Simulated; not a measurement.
InRh: equation of state with PBEsol

InRh:

```
CELL_PARAMETERS angstrom
3.19600 0.00000 0.00000
0.00000 3.19600 0.00000
0.00000 0.00000 3.19600
ATOMIC_POSITIONS crystal
In 0.50000 0.50000 0.50000
Rh 0.00000 0.00000 0.00000
```

* Program: an electronic-structure code
* Task: equation of state
* Functional: PBEsol
* Potentials or basis: JTH PAW
* Cutoff: 9000 eV
* Density cutoff: 36000 eV
* k mesh: 8 × 8 × 8
* Occupations: fermi-dirac, width 0.05 eV
* Spin: no spin polarisation

```
Equilibrium volume                      : 16.21 Å³/atom
Bulk modulus                            : 174 GPa
Pressure derivative of the bulk modulus : 5.1
```

Energy against volume, from the lowest point:
```csv
volume (Å³/atom),energy (meV/atom)
15.343,27.71
15.670,10.05
15.996,1.14
16.323,0.00
16.649,5.72
16.976,17.50
17.302,34.62
```

All runs of the series together: 5.7 min on 2 threads of Intel(R) Xeon(R) Platinum 8375C CPU @ 2.90GHz (Ice Lake), on a shared host.
